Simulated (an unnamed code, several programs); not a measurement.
A 6-atom cell of MgZn2O3 (P-3m1) from a materials database, relaxed with r2SCAN in the unnamed code (plane waves, PAW): space group P-3m1 (No. 164), trigonal; conventional cell a = 3.006 Å, c = 7.343 Å, 9.58 Å³ an atom. Mg has 6 O at 2.10 Å; Zn has 6 O at 2.13–2.14 Å; O has 3 Mg at 2.10 Å and 3 Zn at 2.14 Å; O has 6 Zn at 2.13 Å. The cell was then scaled with its shape and fractional coordinates held, which makes it stiffer than a relaxed compression. The values are computed, spin-unpolarised, and not measurements.

| V (Å³/atom) | E (meV/atom) |
| --- | --- |
| 9.001 | 22.12 |
| 9.575 | 0.00 |
| 9.862 | 4.68 |
| 10.150 | 17.83 |

Task: Pass a cubic E = c₀ + c₁u + c₂u² + c₃u³, with u = V − 9.647 Å³, through these points.

Result: c₀ = 0.30, c₁ = +8.385, c₂ = 58.160, c₃ = -11.0080 (meV and Å³).

Task: Where is the minimum, and what bulk modulus follows?

Result: dE/du = 0 at u = -0.071, so V₀ = 9.58 Å³. B = V₀ d²E/dV² = 9.58 × (2c₂ + 6c₃u) = 9.58 × 120.988 = 1159 meV/Å³, and 1 meV/Å³ is 0.16022 GPa: 186 GPa. A third-order Birch-Murnaghan fit to all five points gives 9.58 Å³ and 184 GPa.

Task: Predict the energy and the pressure at the withheld volume, 9.288 Å³.

Result: With u = -0.359: E ≈ 5.29 meV and P = −dE/dV ≈ +6.03 GPa. The run gives 5.24 meV and, from its stress, +6.00 GPa.

Run times: 5 of the runs behind this (r2SCAN single point; inputs of 6 atoms) needed 4.3 to 4.8 s of wall time each (median 4.7 s), on 2 threads of Arm Neoverse V2. Launch command: `dft run input.yaml --threads 2 --pin off --max-ram 3686MiB --backend cpu --events-out ev --progress --plain --runs-dir out`. The hosts were shared with other jobs. The unnamed code was a development build.
